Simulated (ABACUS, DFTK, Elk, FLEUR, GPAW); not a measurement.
# SiC: energy against volume and a worked fit

Symmetry: F-43m, No. 216, cubic system. Conventional cell: a = 4.358 Å, b = 4.358 Å, c = 4.358 Å, α = 90.00°, β = 90.00°, γ = 90.00°. Around Si (site symmetry -43m) lie 4 C at 1.89 Å. Around C (site symmetry -43m) lie 4 Si at 1.89 Å.

The cell was scaled at fixed shape and fractions and run with Elk, all-electron APW+lo, large basis; PBEsol, k mesh 10 × 10 × 10 on the cell of 2 atoms, fermi-dirac occupations of 0.05 eV, no spin polarisation, no spin-orbit coupling. Energies are those that the program minimises, any entropy of the smearing included.

```csv
V (Å³/atom),energy over the lowest row (meV/atom)
9.7252,28.48
9.9321,12.25
10.1391,2.97
10.3460,0.00
10.5529,2.74
10.7598,?
10.9667,23.31
```

Fit the third-order Birch-Murnaghan form, give V0, B0 and B′, and predict the energy left open.

With y = (V0/V)^(2/3), E = E0 + (9 V0 B0/16) [(y - 1)³ B′ + (y - 1)² (6 - 4y)]. Least squares through the rows shown give V0 = 10.3468 Å³/atom, E0 = 0.00 meV, B0 = 221.1 GPa (1 eV/Å³ = 160.218 GPa) and B′ = 3.87, with a largest miss of 0.01 meV. At V = 10.7598 the form with these constants gives 10.67 meV; the run gave 10.68 meV an atom. Other set-ups at this level, from all their volumes (Å³/atom, GPa): ABACUS, PseudoDojo NC SR 0.4.1 PBEsol standard, plane waves: V0 10.343, B0 220.5; DFTK, PseudoDojo SR PBEsol 0.4.1 standard (PBEsol): V0 10.343, B0 220.5; FLEUR, all-electron, FLAPW: V0 10.335, B0 221.1; GPAW, PAW data sets generated for this functional: V0 10.403, B0 221.1. Measured volume: 10.36 Å³/atom at 298 K (pmc:9505936, doi:10.3390/ma15186229), so the fit lies -0.1 % from it. Measured modulus: 228 GPa at 300 K (arxiv:1808.08201), so the fit lies -3.0 % from it. The runs are for a static lattice.

Wall time of the runs with 2 atoms in the input, where recorded: PBEsol equation of state in GPAW, 58 s on one thread. They ran on various AMD EPYC and Intel Xeon processors. The hosts were shared with other jobs.
